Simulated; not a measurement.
# SiO2 (Cristobalite) (P4_12_12): notebook

Aim: see how the results for SiO2 (Cristobalite) move with the level of theory and the settings. Levels: BLYP+D4, PBE. Tasks: relaxation of cell and atoms, single point.

Everything below comes from runs of the program. Logs are shortened: lines on timing, memory, paths and dates and some standing lists are left out, and cuts for length are marked.

### 1 Starting point

The structure is tetragonal, space group P4_12_12 (No. 92). Conventional cell: a = 4.982 Å, b = 4.982 Å, c = 6.963 Å, α = 90.00°, β = 90.00°, γ = 90.00°. Si (site symmetry 2) has 4 O at 1.60 to 1.61 Å as nearest neighbours. O (site symmetry 1) has 2 Si at 1.60 to 1.61 Å as nearest neighbours.

### 2 Relaxation of cell and atoms, BLYP+D4

input.yaml

```yaml
crystal:
  lattice:
    - [4.982, 0.0, 0.0]
    - [0.0, 4.982, 0.0]
    - [0.0, 0.0, 6.963]
  atoms:
    - { symbol: Si, position: [0.79897, 0.20103, 0.75] }
    - { symbol: Si, position: [0.70103, 0.70103, 0.5] }
    - { symbol: Si, position: [0.20103, 0.79897, 0.25] }
    - { symbol: Si, position: [0.29897, 0.29897, 0.0] }
    - { symbol: O, position: [0.10347, 0.23989, 0.82187] }
    - { symbol: O, position: [0.26011, 0.60347, 0.07187] }
    - { symbol: O, position: [0.89653, 0.76011, 0.32187] }
    - { symbol: O, position: [0.73989, 0.39653, 0.57187] }
    - { symbol: O, position: [0.60347, 0.26011, 0.92813] }
    - { symbol: O, position: [0.76011, 0.89653, 0.67813] }
    - { symbol: O, position: [0.39653, 0.73989, 0.42813] }
    - { symbol: O, position: [0.23989, 0.10347, 0.17813] }
hamiltonian:
  xc: blyp
  pseudopotentials: { kind: paw }
  dispersion: d4
kpoints:
  mp_grid: { grid: [6, 6, 4] }
scf:
  occupations: { method: fermi_dirac, width: 0.05 }
output:
  forces: true
  stress: true
  eigenvalues: true
  write_density: true
  write_potential: true
  elf: true
  volumetric_format: npy
relax:
  f_tol: 0.01
  max_steps: 40
  cell: { stress_tol: 0.05 }
```

Potentials or basis: built-in PAW.

Started as:

```sh
$ dft run input.yaml --threads 4 --pin off --max-ram 11264MiB --backend cpu --events-out ev --progress --plain --runs-dir out
```

Output:

```text
Warning: RAYON_NUM_THREADS=4 ignored (pool sized by the plan → 4); use --threads N
Engine: dft, aarch64-unknown-linux-gnu
Pseudopotentials: kind: paw
Pseudopotential: Si, paw, valence charge 4, recommended cutoff 420 eV (normal), Si.paw
Pseudopotential: O, paw, valence charge 6, recommended cutoff 420 eV (normal), O.paw
Functional definition: BLYP
  parameter beta = 0.0042
  parameter a = 0.04918
  parameter b = 0.132
  parameter c = 0.2533
  parameter d = 0.349
  exchange = b88_x(beta = beta)
  correlation = lyp_c(a = a, b = b, c = c, d = d)
Crystal: 12 atoms, lattice volume = 172.824 Å³
Basis set: ecut = 420 eV, 3387 PW (Γ), exchange–correlation on 72×72×96 points (8 copies of the dense FFT grid, shifted against one another)
Bands: 44, of which v1, the nominal top of the filled ones, is band 32 counted from 1 (31 counted from 0)
Symmetry: 8 space group operations
Space group: P41212 (ITA 92), of the structure as read, at distance tolerance 5.6e-5 Å
k-points: 30 of 144 (time reversal used)
Non-local potential: Si, projectors of the file, l = 0: 2, l = 1: 2, l = 2: 2
Non-local potential: O, projectors of the file, l = 0: 2, l = 1: 2, l = 2: 1
PAW form: soft (Blöchl's): semilocal exchange-correlation on the pseudo side does not see the compensation charge
PAW frozen core: Si, regenerated for the run's functional, and the local potential with it (the file was generated under x = pbe(κ = 0.804, μ = 0.2195149727645171), c = pbe(β = 0.06672455060314922))
PAW frozen core: O, regenerated for the run's functional, and the local potential with it (the file was generated under x = pbe(κ = 0.804, μ = 0.2195149727645171), c = pbe(β = 0.06672455060314922))
PAW one-centre angular grid: Si, 110 points (default); XC on 64 Gauss nodes
PAW one-centre angular grid: O, 110 points (default); XC on 64 Gauss nodes
Initial density: superposition of atomic densities (neutral atoms: chi_scale 0, normalization atom), corrected by the library's trained network
Initial wavefunctions: pseudopotential atomic-orbital guess
Functional: x = b88, c = lyp
SCF iter   1: F=—  HF=-7130.527979 eV  |F-HF|=—  |Δ(HF+E_count)|=         —  Δρ=1.37e-2  dr2=1.85e-1  ethr=1.77e-3  ⟨swp⟩=6.9  Hψ=6913  notcnv=0  defer=48
preconditioner: auto → Resta (q_TF=auto, 2.312 Å⁻¹)  ε∞=2.8  [insulator: Δε(μ)=5.900 eV  Ē_g=16.898 eV  σ=0.050 eV  W_gap=1.00  n_scr=36 (ndim 8)  ℏωp=22.6 eV  f_vac=0.232  D(μ)=0.00/eV (n_scr^D=0)  ε∞_Penn≈2.8]
SCF iter   2: F=—  HF=-7130.469602 eV  |F-HF|=—  |Δ(HF+E_count)|=   5.84e-2  Δρ=1.67e-3  dr2=3.25e-3  ethr=2.88e-4  ⟨swp⟩=2.3  Hψ=2606  notcnv=0  defer=156
[... 153 lines left out ...]
--- Forces (eV/Å), atoms counted from 1 ---
  atom   1  Si    -0.00014509     0.00014509    -0.00000000
  atom   2  Si     0.00014509     0.00014509     0.00000000
  atom   3  Si     0.00014509    -0.00014509    -0.00000000
  atom   4  Si    -0.00014509    -0.00014509     0.00000000
  atom   5  O      0.00027592     0.00001050    -0.00132367
  atom   6  O     -0.00001050     0.00027592    -0.00132367
  atom   7  O     -0.00027592    -0.00001050    -0.00132367
  atom   8  O      0.00001050    -0.00027592    -0.00132367
  atom   9  O      0.00027592    -0.00001050     0.00132367
  atom  10  O     -0.00001050    -0.00027592     0.00132367
  atom  11  O     -0.00027592     0.00001050     0.00132367
  atom  12  O      0.00001050     0.00027592     0.00132367
  max |Σ_I F_I| component: 1.07e-17 eV/Å
--- Stress (GPa, compression-positive) ---
       -0.014975       0.000000       0.000000
        0.000000      -0.014975       0.000000
        0.000000      -0.000000      -0.010499
  P = ⅓ Tr σ = -0.0135 GPa (-0.135 kbar)
--- Band table (eV; the first three rows and the last of 30) ---
  k-point 0: bands = ["-16.9551", "-16.0179", "-16.0179", "-14.8885", "-14.8209", "-14.8209", "-14.8122", "-14.8117", "-6.7057", "-4.7017", "-4.7017", "-3.3035", "-3.1161", "-3.1161", "-2.6274", "-2.4390", "-0.6734", "-0.6122", "-0.6122", "0.0104", "0.3071", "0.5948", "0.8107", "0.8107", "0.8401", "0.8418", "1.1428", "1.1428", "1.6010", "1.8944", "1.8944", "2.3645", "8.1249", "11.2506", "11.2506", "11.9433", "11.9453", "11.9453", "13.0650", "13.1441", "13.8238", "13.8238", "14.2590", "14.4244"]
  k-point 1: bands = ["-16.8874", "-16.3905", "-15.6197", "-14.9872", "-14.8232", "-14.8158", "-14.8149", "-14.8114", "-6.5374", "-5.4203", "-4.0572", "-3.3756", "-3.1218", "-2.9737", "-2.7487", "-2.5268", "-0.5891", "-0.5601", "-0.4947", "0.0215", "0.3497", "0.6090", "0.6462", "0.6768", "0.7898", "0.8999", "0.9921", "1.5105", "1.6268", "1.6455", "1.9150", "2.2598", "8.5169", "10.6473", "11.3745", "11.9069", "11.9186", "12.5658", "12.6933", "13.5966", "13.6036", "13.6434", "13.9196", "14.3086"]
  k-point 2: bands = ["-16.6918", "-16.6918", "-15.2532", "-15.2532", "-14.8204", "-14.8204", "-14.8122", "-14.8122", "-6.0747", "-6.0747", "-3.6086", "-3.6086", "-2.9751", "-2.9751", "-2.7460", "-2.7460", "-0.5075", "-0.5075", "-0.1784", "-0.1784", "0.4314", "0.4314", "0.6828", "0.6828", "0.7229", "0.7229", "1.2759", "1.2759", "1.6928", "1.6928", "1.9993", "1.9993", "9.4940", "9.4940", "11.6569", "11.6569", "12.4884", "12.4884", "13.2012", "13.2012", "13.3454", "13.3454", "14.1092", "14.1092"]
  k-point 29: bands = ["-15.9672", "-15.9672", "-15.9672", "-15.9672", "-14.9198", "-14.9198", "-14.9198", "-14.9198", "-4.7902", "-4.7902", "-4.7902", "-4.7902", "-2.4348", "-2.4348", "-2.4348", "-2.4348", "-0.5909", "-0.5909", "-0.5909", "-0.5909", "0.1441", "0.1441", "0.1441", "0.1441", "1.0786", "1.0786", "1.0786", "1.0786", "1.8725", "1.8725", "1.8725", "1.8725", "11.5126", "11.5126", "11.5126", "11.5126", "12.2656", "12.2656", "12.2656", "12.2656", "12.8983", "12.8983", "12.8983", "12.8983"]
--- Relaxed structure (8 steps of the walk, 8 accepted, 3 SCFs on fresh bases) ---
  F+E_penalty+E_count = -7130.64611672 eV   max|allowed force component| = 1.324e-3 eV/Å   (the final SCF, on the basis selected at the relaxed cell)
  cell:  # Å, volume = 158.5649 Å³
    - [4.878599029420901, 3.6173918549446164e-33, 8.843835867271789e-18]
    - [4.47867562993143e-33, 4.878599029420901, 6.825922948721388e-33]
    - [1.2360423352832884e-17, 9.540183524692803e-33, 6.6621852668038395]
  atoms:
    - { symbol: Si, position: [0.8180324913978314, 0.18196750860216857, 0.75] }
    - { symbol: Si, position: [0.6819675086021686, 0.6819675086021686, 0.5] }
    - { symbol: Si, position: [0.18196750860216857, 0.8180324913978314, 0.25] }
    - { symbol: Si, position: [0.31803249139783146, 0.31803249139783146, -7.2631241295027455e-19] }
    - { symbol: O, position: [0.13901014585563956, 0.23161745888429952, 0.8036857501255376] }
    - { symbol: O, position: [0.26838254111570053, 0.6390101458556395, 0.053685750125537376] }
    - { symbol: O, position: [0.8609898541443605, 0.7683825411157006, 0.30368575012553733] }
    - { symbol: O, position: [0.7316174588842996, 0.36098985414436047, 0.5536857501255374] }
    - { symbol: O, position: [0.6390101458556395, 0.26838254111570053, 0.9463142498744627] }
    - { symbol: O, position: [0.7683825411157006, 0.8609898541443605, 0.6963142498744626] }
    - { symbol: O, position: [0.36098985414436047, 0.7316174588842996, 0.4463142498744627] }
    - { symbol: O, position: [0.23161745888429952, 0.13901014585563953, 0.19631424987446267] }
```

rho_z.tsv:

```text
# z_ang	rho[e/angstrom^3]
# format = dft-planar-average/11
# lattice	4.878599029	0.000000000	0.000000000
# lattice	0.000000000	4.878599029	0.000000000
# lattice	0.000000000	0.000000000	6.662185267
# sites	12
# site	14	3.990852519	0.887746511	4.996638950
# site	14	3.327046026	3.327046026	3.331092633
# site	14	0.887746511	3.990852519	1.665546317
# site	14	1.551553004	1.551553004	-0.000000000
# site	8	0.678174763	1.129968710	5.354303364
# site	8	1.309330805	3.117474277	0.357664414
# site	8	4.200424267	3.748630319	2.023210730
# site	8	3.569268225	1.761124752	3.688757047
# site	8	3.117474277	1.309330805	6.304520853
# site	8	3.748630319	4.200424267	4.638974537
# site	8	1.761124752	3.569268225	2.973428220
# site	8	1.129968710	0.678174763	1.307881903
0.000000	4.305447e-1
0.148049	4.328217e-1
0.296097	4.322637e-1
0.444146	4.156902e-1
0.592194	3.821893e-1
0.740243	3.495481e-1
[... 37 lines left out ...]
6.366088	4.322637e-1
6.514137	4.328217e-1
```

Run time: 60 s. Hardware: 4 threads of Arm Neoverse V2, shared host; peak memory 0.55 GiB.

What came out:

```yaml
Free_energy: -7130.6461 eV
Relaxed_volume: 13.21 Å³/atom
Relaxed_cell: a = 4.879 Å, b = 4.879 Å, c = 6.662 Å, α = 90.00°, β = 90.00°, γ = 90.00°
Space_group_after_relaxing_to_0.05_Å: P4_12_12 (No. 92)
Energy_gained_by_relaxing: 14.7 meV/atom
Ionic_steps: 11
Pressure_after_relaxing: 0.0 GPa
Band_gap_on_the_k_mesh: 5.76 eV, direct
```

Step by step:
| step | energy change (eV) | largest force (eV/Å) | volume (Å³) |
| --- | --- | --- | --- |
| 1 | 0.0000 | 0.4123 | 172.82 |
| 2 | -0.0532 | 0.2979 | 174.16 |
| 3 | -0.0938 | 0.0904 | 175.13 |
| 4 | -0.1115 | 0.0734 | 173.56 |
| 5 | -0.2056 | 0.1741 | 157.36 |
| 6 | -0.2064 | 0.0039 | 161.34 |
| 7 | -0.1734 | 0.0046 | 161.34 |
| 8 | -0.1851 | 0.0042 | 159.17 |
| 9 | -0.1762 | 0.0041 | 159.17 |
| 10 | -0.1790 | 0.0014 | 158.56 |
| 11 | -0.1764 | 0.0014 | 158.56 |

Final structure:
```xyz
12
Lattice="4.8786 0.0000 0.0000 0.0000 4.8786 0.0000 0.0000 0.0000 6.6622" Properties=species:S:1:pos:R:3 pbc="T T T"
Si    3.9909    0.8877    4.9966
Si    3.3270    3.3270    3.3311
Si    0.8877    3.9909    1.6655
Si    1.5516    1.5516    0.0000
O     0.6782    1.1300    5.3543
O     1.3093    3.1175    0.3577
O     4.2004    3.7486    2.0232
O     3.5693    1.7611    3.6888
O     3.1175    1.3093    6.3045
O     3.7486    4.2004    4.6390
O     1.7611    3.5693    2.9734
O     1.1300    0.6782    1.3079
```

Caveat: the plane-wave basis is chosen anew once the cell has moved, so the energies of steps on either side of that aren't comparable; the pressure holds a Pulay correction of +0.7 GPa for the finite cutoff; the PAW data sets come from PBE, with cores solved anew for the run's functional, which leaves a small shift of forces and pressure. BLYP gaps usually lie below the measured ones, often by a third to a half.

### 3 Single point, PBE

Changes to input.yaml since step 2:

```diff
@@ -19,5 +19,4 @@
 hamiltonian:
-  xc: blyp
+  xc: pbe
   pseudopotentials: { kind: paw }
-  dispersion: d4
 kpoints:
@@ -25,3 +24,3 @@
 scf:
-  occupations: { method: fermi_dirac, width: 0.05 }
+  occupations: { method: gaussian, width: 0.015 }
 output:
@@ -30,9 +29 @@
   eigenvalues: true
-  write_density: true
-  write_potential: true
-  elf: true
-  volumetric_format: npy
-relax:
-  f_tol: 0.01
-  max_steps: 40
-  cell: { stress_tol: 0.05 }
```

Potentials or basis: built-in PAW.

Started as:

```sh
$ dft run input.yaml --threads 4 --pin off --max-ram 11264MiB --backend cpu --events-out ev --progress --plain --runs-dir out
```

Output:

```text
Warning: RAYON_NUM_THREADS=4 ignored (pool sized by the plan → 4); use --threads N
[... 4 set-up lines as earlier in the session ...]
Functional definition: PBE
  parameter kappa = 0.804
  parameter beta = 0.06672455060314922
  exchange = pbe_x(kappa = kappa, mu = beta*pi^2/3)
  correlation = pbe_c(beta = beta)
Crystal: 12 atoms, lattice volume = 172.824 Å³
Basis set: ecut = 420 eV, 3387 PW (Γ), exchange–correlation on 72×72×96 points (8 copies of the dense FFT grid, shifted against one another)
Bands: 44, of which v1, the nominal top of the filled ones, is band 32 counted from 1 (31 counted from 0)
[... 2 set-up lines as earlier in the session ...]
k-points: 30 of 144 (time reversal used)
[... 7 set-up lines as earlier in the session ...]
Functional: x = pbe(κ = 0.804, μ = 0.2195149727645171), c = pbe(β = 0.06672455060314922)
SCF iter   1: F=—  HF=-7096.245383 eV  |F-HF|=—  |Δ(HF+E_count)|=         —  Δρ=9.75e-4  dr2=4.44e-4  ethr=1.77e-3  ⟨swp⟩=7.9  Hψ=6855  notcnv=0  defer=17
preconditioner: auto → Resta (q_TF=auto, 2.312 Å⁻¹)  ε∞=2.8  [insulator: Δε(μ)=5.756 eV  Ē_g=16.801 eV  σ=0.015 eV  W_gap=1.00  n_scr=36 (ndim 8)  ℏωp=22.6 eV  f_vac=0.232  D(μ)=0.00/eV (n_scr^D=0)  ε∞_Penn≈2.8]
SCF iter   2: F=—  HF=-7096.248468 eV  |F-HF|=—  |Δ(HF+E_count)|=   3.09e-3  Δρ=5.11e-4  dr2=1.27e-4  ethr=6.93e-7  ⟨swp⟩=3.0  Hψ=3260  notcnv=0  defer=153
SCF iter   3: F=—  HF=-7096.249396 eV  |F-HF|=—  |Δ(HF+E_count)|=   9.27e-4  Δρ=1.71e-4  dr2=2.91e-5  ethr=1.99e-7  ⟨swp⟩=2.0  Hψ=2333  notcnv=0  defer=63
automatic band count: iteration 3 solves 41 bands in place of 44: the levels show a gap, and the empty bands left out lie too high to hold charge; the band table lists the bands solved (type scf.n_extra_bands for more)
SCF iter   4: F=—  HF=-7096.249955 eV  |F-HF|=—  |Δ(HF+E_count)|=   5.59e-4  Δρ=3.90e-5  dr2=1.22e-6  ethr=4.55e-8  ⟨swp⟩=2.0  Hψ=1893  notcnv=0  defer=63
SCF iter   5: F=—  HF=-7096.249957 eV  |F-HF|=—  |Δ(HF+E_count)|=   1.55e-6  Δρ=1.65e-5  dr2=2.72e-7  ethr=1.91e-9  ⟨swp⟩=3.0  Hψ=2205  notcnv=0  defer=63
SCF iter   6: F=-7096.249957 eV  HF=-7096.249957 eV  |F-HF|=6.64e-9  |Δ(HF+E_count)|=   5.15e-7  Δρ=1.74e-6  dr2=3.98e-9  ethr=1.56e-10  ⟨swp⟩=9.8  Hψ=5496  notcnv=0
SCF 1 converged in 6 iterations: F = -7096.249957 eV  dr2 = 3.98e-9
SCF converged after 6 iterations
Free energy (F): -7096.249957 eV
Harris-Foulkes:  -7096.249957 eV  (|F-HF|=6.64e-9)
Internal energy: -7096.249957 eV  (E = F + TS)
E sigma→0 (E₀):  -7096.249957 eV
Fermi energy:    4.228278 eV
--- Per-component energies (eV) ---
  E_band       = -357.986788
  E_kinetic    = 1614.943702
  E_local      = -4548.952158  (includes V_loc(G=0)·N_el)
  E_nonlocal   = 482.288607
  E_hartree    = 1675.482257
  E_xc         = -818.109818
  E_vxc        = -949.670651  (∫ρ·V_xc dr)
  E_paw        = -3326.094026  (= ΣΔE_a)
  E_vpaw       = -307.582274  (= ΣTr[D̂ρ^β])
  E_aug_tail   = 0.020893  (compensation charges beyond the density's cutoff)
  E_ewald      = -2175.829413
  E_smearing   = -0.000000  (= −TS)
  E_closure    = 0.000000  (closes the sum)
  Σ components = -7096.249957   (vs F -7096.249957, Δ=0.00e0)
--- Forces (eV/Å), atoms counted from 1 ---
  atom   1  Si     0.09954355    -0.09954355    -0.00000000
  atom   2  Si    -0.09954355    -0.09954355     0.00000000
  atom   3  Si    -0.09954355     0.09954355    -0.00000000
  atom   4  Si     0.09954355     0.09954355     0.00000000
  atom   5  O      0.09386018    -0.07896714    -0.39035999
  atom   6  O      0.07896714     0.09386018    -0.39035999
  atom   7  O     -0.09386018     0.07896714    -0.39035999
  atom   8  O     -0.07896714    -0.09386018    -0.39035999
  atom   9  O      0.09386018     0.07896714     0.39035999
  atom  10  O      0.07896714    -0.09386018     0.39035999
  atom  11  O     -0.09386018    -0.07896714     0.39035999
  atom  12  O     -0.07896714     0.09386018     0.39035999
  max |Σ_I F_I| component: 1.67e-16 eV/Å
--- Stress (GPa, compression-positive) ---
        6.076961       0.000000      -0.000000
        0.000000       6.076961      -0.000000
       -0.000000      -0.000000       6.725242
  P = ⅓ Tr σ = 6.2931 GPa (62.931 kbar)
--- Band table (eV; the first three rows and the last of 30) ---
  k-point 0: bands = ["-18.1396", "-17.2332", "-17.2332", "-16.0574", "-16.0061", "-16.0025", "-15.9899", "-15.9899", "-8.1928", "-6.0688", "-6.0688", "-4.4689", "-4.3454", "-4.3454", "-3.8530", "-3.6869", "-1.6283", "-1.6095", "-1.6095", "-1.0543", "-0.9667", "-0.6955", "-0.4765", "-0.4331", "-0.4331", "0.0353", "0.0353", "0.1483", "0.6890", "1.0758", "1.0758", "1.3476", "7.1089", "10.2291", "10.2291", "10.6380", "10.6380", "11.0594", "11.3794", "12.5370", "12.5370"]
  k-point 1: bands = ["-18.0762", "-17.6012", "-16.8287", "-16.1635", "-16.0042", "-16.0001", "-15.9937", "-15.9903", "-8.0152", "-6.8342", "-5.3676", "-4.5607", "-4.3179", "-4.2365", "-3.9565", "-3.7909", "-1.5820", "-1.5717", "-1.4853", "-0.9999", "-0.8970", "-0.6725", "-0.6296", "-0.5163", "-0.4723", "-0.3454", "0.2739", "0.4815", "0.7347", "0.8845", "1.0437", "1.2332", "7.4536", "9.4521", "10.4496", "10.7869", "11.0563", "11.1109", "11.2111", "12.2314", "12.3037"]
  k-point 2: bands = ["-17.8914", "-17.8914", "-16.4464", "-16.4464", "-15.9994", "-15.9994", "-15.9947", "-15.9947", "-7.5264", "-7.5264", "-4.8506", "-4.8506", "-4.1628", "-4.1628", "-4.0228", "-4.0228", "-1.5303", "-1.5303", "-1.1826", "-1.1826", "-0.7436", "-0.7436", "-0.5827", "-0.5827", "-0.5820", "-0.5820", "0.5587", "0.5587", "0.8364", "0.8364", "0.9548", "0.9548", "8.3431", "8.3431", "10.8715", "10.8715", "11.0482", "11.0482", "11.7933", "11.7933", "11.9879"]
  k-point 29: bands = ["-17.1959", "-17.1959", "-17.1959", "-17.1959", "-16.0681", "-16.0681", "-16.0681", "-16.0681", "-6.0865", "-6.0865", "-6.0865", "-6.0865", "-3.7357", "-3.7357", "-3.7357", "-3.7357", "-1.6480", "-1.6480", "-1.6480", "-1.6480", "-0.9027", "-0.9027", "-0.9027", "-0.9027", "-0.0052", "-0.0052", "-0.0052", "-0.0052", "0.7139", "0.7139", "0.7139", "0.7139", "10.6400", "10.6400", "10.6400", "10.6401", "11.2294", "11.2294", "11.2294", "11.2294", "11.8297"]
```

It took 3.9 s on 4 threads of Arm Neoverse V2, shared host; peak memory 0.5 GiB.

What came out:

| Item | Value |
| --- | --- |
| Free energy | -7096.2500 eV |
| Pressure | 6.3 GPa |
| Largest force | 0.409 eV/Å |
| Band gap on the k mesh | 5.76 eV, direct |

Forces in eV/Å, atoms in the order of the input:
```
Si   0.100 -0.100  0.000
Si  -0.100 -0.100  0.000
Si  -0.100  0.100  0.000
Si   0.100  0.100  0.000
O    0.094 -0.079 -0.390
O    0.079  0.094 -0.390
O   -0.094  0.079 -0.390
O   -0.079 -0.094 -0.390
O    0.094  0.079  0.390
O    0.079 -0.094  0.390
O   -0.094 -0.079  0.390
O   -0.079  0.094  0.390
```

Levels at points of the mesh, in eV from the valence-band top:
```csv
k point,band 28,band 29,band 30,band 31,band 32,band 33,band 34,band 35,band 36,band 37
"(0.00, 0.00, 0.00)",-1.20,-0.66,-0.27,-0.27,0.00,5.76,8.88,8.88,9.29,9.29
"(0.00, 0.00, -0.50)",-0.79,-0.51,-0.51,-0.39,-0.39,7.00,7.00,9.52,9.52,9.70
"(0.00, -0.50, 0.00)",-1.02,-0.65,-0.65,-0.47,-0.47,7.80,7.80,9.33,9.33,9.83
"(0.00, -0.50, -0.50)",-0.99,-0.94,-0.94,-0.17,-0.17,8.14,8.14,8.97,8.97,9.34
"(-0.50, -0.50, 0.00)",-1.34,-0.60,-0.60,-0.55,-0.55,8.78,8.78,8.91,8.91,9.92
"(-0.50, -0.50, -0.50)",-1.35,-0.63,-0.63,-0.63,-0.63,9.29,9.29,9.29,9.29,9.88
```

Caveat: the pressure holds a Pulay correction of +0.5 GPa for the finite cutoff; the cell was measured hot, at 340 K.
